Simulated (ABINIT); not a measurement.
The system is P.

```
CELL_PARAMETERS angstrom
1.64774 -5.46504 0.00000
1.64774 5.46504 0.00000
0.00000 0.00000 4.54364
ATOMIC_POSITIONS crystal
P 0.90414 0.09586 0.58882
P 0.09586 0.90414 0.41118
P 0.59586 0.40414 0.08882
P 0.40414 0.59586 0.91118
```

| Property | Result |
| --- | --- |
| Program | ABINIT 10.8.3 (patched build) |
| Task | relaxation of cell and atoms |
| Functional | LDA |
| Potentials or basis | JTH PAW LDA v2.0 |
| Cutoff | 544 eV |
| k mesh | 6 × 6 × 4 |
| Occupations | fermi-dirac, width 0.05 eV |
| Spin | no spin polarisation |

At the start: pressure -2.0 GPa; volume 20.46 Å³/atom.

Problem. Where does the relaxation end?

Solution. Over 20 steps the energy falls by 39.3 meV/atom and the volume is 17.06 Å³/atom (-16.6 %); space group Cmce (No. 64, to 0.05 Å).

Step by step:
```
step  energy change (eV)  largest force (eV/Å)  pressure (GPa)  volume (Å³)
   1              0.0000                0.2118           -1.96        81.83
   2             -0.0074                0.2141           -1.64        81.34
   3             -0.0353                0.3341            0.60        77.94
   4             -0.0420                0.3201            0.71        77.39
   5             -0.0894                0.1505            0.47        73.03
   6             -0.1048                0.1844           -0.09        71.91
   7             -0.1306                0.2544           -0.94        70.35
   8             -0.1478                0.2158           -1.05        69.22
   9             -0.1560                0.0917           -0.60        68.55
  10             -0.1571                0.0220           -0.17        68.32
  11             -0.1572                0.0105           -0.03        68.27
  12             -0.1572                0.0062            0.00        68.26
  13             -0.1572                0.0013            0.01        68.25
  14             -0.1572                0.0010            0.01        68.26
  15             -0.1572                0.0015            0.00        68.26
  16             -0.1572                0.0016            0.00        68.26
  17             -0.1572                0.0016           -0.01        68.25
  18             -0.1572                0.0012           -0.01        68.25
  19             -0.1572                0.0005            0.00        68.25
  20             -0.1572                0.0001            0.00        68.25
```

Final structure:
```
CELL_PARAMETERS angstrom
1.67771 -5.03830 0.00000
1.67771 5.03830 0.00000
0.00000 0.00000 4.03693
ATOMIC_POSITIONS crystal
P 0.89241 0.10759 0.56764
P 0.10759 0.89241 0.43236
P 0.60759 0.39241 0.06764
P 0.39241 0.60759 0.93236
```

Caveat: the volume moved by over 15 %.

The LDA cell relaxation behind this (4 atoms in its input) took 15 min on one thread of Arm Neoverse V1. Command: `abinit run.abi > log 2>&1`. The host was shared with other jobs, which can slow a run.
